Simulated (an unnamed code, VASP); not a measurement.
# Two plane-wave programs on Fe

```
Fe
1.0
     2.42918    0.00000    0.00000
    -1.21459    2.10373    0.00000
     0.00000    0.00000    3.84089
Fe
2
Direct
  0.33333 0.66667 0.25000
  0.66667 0.33333 0.75000
```

This isn't the form of Fe at room conditions, which is bcc.

Alike in both runs: functional PBEsol; k mesh 21 × 21 × 12; occupations gaussian, width 0.1 eV; no spin polarisation.

The unnamed code relaxed the structure, and its values are those at the end. VASP's run is a single point on that final structure, the one shown.

```csv
,VASP,unnamed code
version,VASP 6.6.1,unnamed code
potentials or method,"VASP PAW PBE potentials, release 64 (Fe)","scalar-relativistic, plane waves, PAW"
plane-wave cutoff (eV),520,420
valence electrons in the cell,16,32
```

|  | VASP | unnamed code | unnamed code less VASP |
| --- | --- | --- | --- |
| gap on the k mesh at the Fermi level (eV) | none | none | - |
| pressure (GPa) | -0.3 | 0.0 | +0.28 |

A gap of «none» marks a metal or a gap that the smearing closes. The two sets of potentials don't hold the same shells in valence.

Caveats: the PAW data sets were made with another functional, which shifts forces and pressure a little (VASP); the run has no spin polarisation. Spin polarisation is off, so any magnetic state and its effect on volume and gap are missing.
